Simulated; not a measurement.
Will it converge? MnO

System: MnO, a measured crystal structure (space group Fm-3m); the cell holds 2 atoms. Source: COD entry 1514114, which need not be the ambient phase.

```yaml
crystal:
  lattice:
    - [0.00000, 2.22100, 2.22100]
    - [2.22100, 0.00000, 2.22100]
    - [2.22100, 2.22100, 0.00000]
  atoms:
    - { symbol: Mn, position: [0.00000, 0.00000, 0.00000] }
    - { symbol: O, position: [0.50000, 0.50000, 0.50000] }
```

Site labels below count the atoms in this order, from 1.

The calculation used DFT, PBE+U, PAW, plane waves, scalar-relativistic in a development build ahead of 0.2.0.

```yaml
Hubbard_term_Dudarev_form: U − J = 2.2 eV on Mn d, on Löwdin-orthonormalised all-electron atomic orbitals
Plane-wave_cutoff: 420 eV
k-point_mesh: 9×9×9 (Γ-centred)
Occupations: Fermi–Dirac smearing, 0.02 eV
Spin: collinear, starting moments Mn1 4.50 μB
```

The total moment includes the space between the atomic spheres.

The starting density is a sum of atomic densities. β is the mixing step of the charge; the magnetisation has a step of its own, which the program sets unless it is named.

A static U favours moments and orbital order; the result depends on U and need not be the measured state. With one magnetic atom in the cell its copies can only be parallel; orders in a larger cell may lie lower. Only one magnetic start was run, with no search, so the state need not be the lowest.

Default run: converged in 9 iterations, spin-polarised, site moments Mn1 4.24, O2 0.22 μB, total 5.00 μB per cell, no gap on the k-mesh. The search for lower states is off, and runs that name a mixer don't switch to direct minimisation.

Problem. Outcome with Broyden, β 1.2, history 8 (limit 80 iterations)?

Solution. Input refused. invalid value for `scf.mixing.beta`: must be finite and in (0, 1]; got 1.2

Problem. What happens with Broyden, β 0.3, history 2, no preconditioner (limit 80 iterations)?

Solution. Converged in 12 iterations: the same free energy.

Problem. What happens with linear mixing, β 0.2, Kerker (limit 80 iterations)?

Solution. Converged in 61 iterations: the same free energy.

Problem. Rank these settings by the iterations they needed, fewest first.
A. default SCF settings
B. linear mixing, β 0.2, Kerker
C. Anderson, β 0.02, history 8, no preconditioner
D. Broyden, β 0.3, history 2, no preconditioner

Solution. A (9), D (12), C (19), B (61).

Run times: 4 of the runs behind this (inputs of 2 atoms) needed 1.7 to 4.3 s of wall time each, on 2 threads of Arm Neoverse V1. Launch command: `dft run input.yaml --threads 2 --pin off --max-ram 5120MiB --backend cpu --events-out ev --progress --plain --runs-dir out`. The hosts were shared, so the times are rough.
